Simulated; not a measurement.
The system is YSb.

```
Sb Y
1.0
     0.00000    3.09500    3.09500
     3.09500    0.00000    3.09500
     3.09500    3.09500    0.00000
Sb Y
1 1
Direct
  0.00000 0.00000 0.00000
  0.50000 0.50000 0.50000
```

Program: an electronic-structure code. Alike in all runs: task band structure; potentials or basis all-electron LAPW, scalar-relativistic; no spin polarisation; cell as given; cutoff (eV) 182; smearing fermi-dirac 0.05 eV; basis error allowed 0.001 eV/atom.

Q: Order these runs on this cell by their pressure, lowest first.
A. level BLYP; k mesh 8 × 8 × 8
B. level PBEsol; k mesh 6 × 6 × 6
C. level LDA; k mesh 8 × 8 × 8

A: C (-3.9 GPa), B (-2.1 GPa), A (3.5 GPa).

Caveats: the k mesh is thin for a metal, which can move the energy by tens of meV per atom (some runs).

Not every run made on this cell is shown here.

Cost: 3 timed runs behind this (inputs of 2 atoms) took 8.8 to 11 s of wall time each, on one thread of Arm Neoverse V2 or Intel Xeon Platinum 8488C (Sapphire Rapids). The hosts were shared, so the times are rough. The program was a development build.
